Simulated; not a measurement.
# CdAu: enthalpy against pressure

CdAu, Pm-3m, a = 3.388 Å. The structure is a COD entry; whether it is the stable form wasn't checked. The program: PBE, PAW, 420 eV, Γ-centred 12×12×12 mesh on 2 atoms, Gaussian smearing 0.10 eV; no spin polarisation. Cell and atoms are relaxed at each pressure, and no other structure is tried, so the rows at high pressure may lie past a change of phase. y is the enthalpy over the state at zero pressure; there V0 = 19.449 Å³/atom. The pressures are the targets, met within 0.04 GPa.

```
P (GPa) y (eV/atom)
   -2.0      -0.2455
    0.0       0.0000
    2.0       0.2402
    5.0            ?
   10.0       1.1592
   20.0       2.2429
   40.0       4.2528
```

Task: Fit y = c1 P + c2 P² + c3 P³ to the other rows, say what c1 and c2 mean, and predict the missing value.

Result: Least squares on the rows shown. y = 0.12074 P − 0.00050215 P² + 3.5413×10⁻⁶ P³. Since dH/dP = V, c1 is V0: 0.12074 eV/GPa × 160.2 = 19.343 Å³ against 19.449; c2 = −V0/(2B0) gives B0 = 120 GPa, where a Birch–Murnaghan fit to the volumes of the same runs (not shown) gives 91 GPa: a cubic over this range folds the higher terms into c2. At P = 5.0 the fit asked for gives 0.5916 eV/atom. The run gave 0.5919 eV/atom, so the fit is 0.0003 eV/atom too low, within the rms miss on the fitted rows (0.0012 eV/atom).

The mesh isn't the same in all rows (12×12×12, 14×14×14). Spin–orbit coupling is left out, which can shift energies with elements as heavy as these.

Run times: 7 of the runs behind this (inputs of 2 atoms) took 9.3 to 22 s of wall time each (median 16 s), on 1 to 2 threads of Arm Neoverse V2 (where recorded). Among them: PBE cell relaxation, 9.3 s on 2 threads. Some hosts were shared, so the times are rough. The program was a development build.
